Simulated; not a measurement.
ZrS: what changed settings do

All trials start from this input:

```yaml
crystal:
  lattice:
    - [0.0, 2.625, 2.625]
    - [2.625, 0.0, 2.625]
    - [2.625, 2.625, 0.0]
  atoms:
    - { symbol: Zr, position: [0.0, 0.0, 0.0] }
    - { symbol: S, position: [0.5, 0.5, 0.5] }
basis:
  ecutwfc: 420
kpoints:
  mp_grid: { grid: [6, 6, 6] }
hamiltonian:
  xc: pbe
scf:
  occupations: { method: gaussian, width: 0.1 }
output:
  forces: true
  stress: true
  eigenvalues: true
```

Command:

```bash
dft run input.yaml --threads 1 --pin off --max-ram 1331MiB --backend cpu --events-out ev --progress --plain --runs-dir out
```

The run converges in 6 SCF iterations on 16 irreducible k-points: pressure -1.33 GPa, no gap.

These settings were drawn at random to show what each does; none of the numbers is a converged property of the crystal. Each trial's input is given as a difference from the reference's; energies are extrapolated to zero smearing where there is one, and pressure is positive in compression. Charged cells sit in a uniform background, and their pressures hang on that convention.

Trial 1:

```diff
 kpoints:
-  mp_grid: { grid: [6, 6, 6] }
+  mp_grid: { kspacing: 0.71 }
 scf:
+  eigensolver: { mixed_precision: false }
+  max_iter: 98
```

The run converges in 6 SCF iterations on 4 irreducible k-points: energy 77.1 meV per atom above the reference, pressure 0.20 GPa, no gap.

Trial 2:

```diff
 basis:
+  ecutrho_ratio: 10
+magnetization:
+  spin_polarized: true
```

The run converges in 9 SCF iterations on 16 irreducible k-points: the reference's energy to 0.01 meV per atom, pressure -1.33 GPa, no gap, cell moment 0.00 μB. It warns that no starting moments were given; that the state wasn't tested for a lower one.

Trial 3:

```diff
 basis:
-  ecutwfc: 420
+  ecutwfc: 410
+  ecutrho_ratio: 8
+  precision: f64
 hamiltonian:
-  xc: pbe
+  xc: blyp
```

The run converges in 7 SCF iterations on 16 irreducible k-points: pressure 5.73 GPa, no gap. It warns that the cutoff lies under the recommended one, 420 eV for these potentials.

Trial 4:

```diff
 hamiltonian:
+  hubbard: { sites: [{ species: Zr, l: d, u: 3.0, j: 0.52 }] }
 scf:
-  occupations: { method: gaussian, width: 0.1 }
+  occupations: { method: tetrahedron_uncorrected }
```

The run converges in 6 SCF iterations on 16 irreducible k-points: pressure 2.36 GPa, no gap. It warns that the printed bands weren't solved further after the SCF; that the count of filled bands differs between k-points. Under a U the state reached may not be the lowest.

Trial 5:

```diff
 basis:
-  ecutwfc: 420
+  ecutwfc: "10 Ha"
 scf:
+  mixing: { algorithm: broyden, ndim: 4 }
+  initial_density: { chi_scale: 0, normalization: atom }
+  max_iter: 71
+magnetization:
+  spin_polarized: true
+  initial_magnetization: 5.0
+  spin_locking: { lock_magnetization: hard }
```

The run converges in 13 SCF iterations on 16 irreducible k-points: energy 5.40 eV per atom above the reference, pressure 38.34 GPa, no gap, cell moment 5.00 μB. It warns that the cutoff lies under the recommended one, 420 eV for these potentials; that an atom started with the most moment that its open shells hold, not with the one typed; that the state wasn't tested for a lower one; that the SCF threshold is loose for the stress.

Trial 6:

```diff
 basis:
+  ecutrho_ratio: 6
 hamiltonian:
-  xc: pbe
+  xc: rpbe
 scf:
-  occupations: { method: gaussian, width: 0.1 }
+  occupations: { method: fermi_dirac, width: "600 K" }
 output:
+  dos: { projected: true }
```

The run converges in 6 SCF iterations on 16 irreducible k-points: pressure 1.19 GPa, no gap.

Trial 7:

```diff
 kpoints:
+  gamma: true
 hamiltonian:
+  hubbard: { sites: [{ species: Zr, l: d, u: 8.2, j: 0.94 }] }
+  dispersion: d3bjatm
 scf:
+  max_iter: 59
```

The program refuses the input:

```text
Error: YAML parse error: error: line 13 column 3: unknown field `gamma`, expected one of mp_grid, list, band_path, initial_grid, further_shifts
```

Next try, without the unknown key:

```diff
 kpoints:
-  gamma: true
```

The run converges in 8 SCF iterations on 16 irreducible k-points: pressure 3.94 GPa, no gap. It warns that the count of filled bands differs between k-points.

Trial 8:

```diff
+total_charge: -0.5
 scf:
+  max_iter: 100
+accuracy: low
```

The run converges in 6 SCF iterations on 16 irreducible k-points: pressure -10.70 GPa (with the neutralising background of the charged cell), no gap.

Trial 9 (volume scaled):

```diff
 crystal:
   lattice:
-    - [0.0, 2.625, 2.625]
-    - [2.625, 0.0, 2.625]
-    - [2.625, 2.625, 0.0]
+    - [0.0, 2.5548943629, 2.5548943629]
+    - [2.5548943629, 0.0, 2.5548943629]
+    - [2.5548943629, 2.5548943629, 0.0]
 kpoints:
-  mp_grid: { grid: [6, 6, 6] }
+  mp_grid: { grid: [2, 2, 2] }
+  band_path: { path: [[0, 0, 0], [0.5, 0, 0], [0.5, 0.5, 0.5]], npoints: 4 }
```

The run converges in 7 SCF iterations on 3 irreducible k-points: energy 236 meV per atom below the reference, pressure 10.67 GPa, no gap.

Trial 10 (strained):

```diff
 crystal:
   lattice:
-    - [0.0, 2.625, 2.625]
-    - [2.625, 0.0, 2.625]
-    - [2.625, 2.625, 0.0]
+    - [-0.0094335212, 2.677577446, 2.6607597122]
+    - [2.6338401139, 0.0293537091, 2.6219724819]
+    - [2.6438506462, 2.648800748, 0.0193431768]
 kpoints:
-  mp_grid: { grid: [6, 6, 6] }
+  mp_grid: { grid: [1, 1, 1], shift: [0.25, 0.25, 0.25] }
 hamiltonian:
+  hubbard: { sites: [{ species: Zr, l: d, u: 4.1, j: 0.52 }] }
 scf:
+  lower_state_search: standard
```

The run converges in 9 SCF iterations on 1 irreducible k-point: pressure 11.09 GPa, gap on the sampled k-points 2.29 eV (the reference is a metal, so it comes from the sampling or the changed settings).

Trial 11:

```diff
+total_charge: 2
-basis:
-  ecutwfc: 420
+basis: {}
```

The run converges in 8 SCF iterations on 16 irreducible k-points: pressure 44.73 GPa (with the neutralising background of the charged cell).

Trial 12:

```diff
+total_charge: -2
 basis:
-  ecutwfc: 420
+  ecutwfc: "17 Ry"
 hamiltonian:
-  xc: pbe
+  xc: pw92
 scf:
+  max_iter: 77
+magnetization:
+  spin_polarized: true
+  initial_magnetization: 22
```

The run converges in 10 SCF iterations on 16 irreducible k-points: pressure -40.44 GPa (with the neutralising background of the charged cell) (unreliable at so low a cutoff), no gap, cell moment 0.00 μB. It warns that the cutoff lies under the recommended one, 420 eV for these potentials; that an atom started with the most moment that its open shells hold, not with the one typed; that the starting moments were lost.

Timing: 13 of the runs behind this (inputs of 2 atoms) needed 1.6 to 5.3 s of wall time each (median 3.4 s), on one thread (processor not recorded). For example: PBE single point (7 runs), 1.6 to 5.3 s each; RPBE single point, 3.4 s; PBE+U single point (2 runs), 3.3 to 4.7 s each; BLYP single point, 4.4 s; PBE+D3(BJ)+ATM+U single point, 5.3 s. Each time covers all that its run computed. The program was a development build.
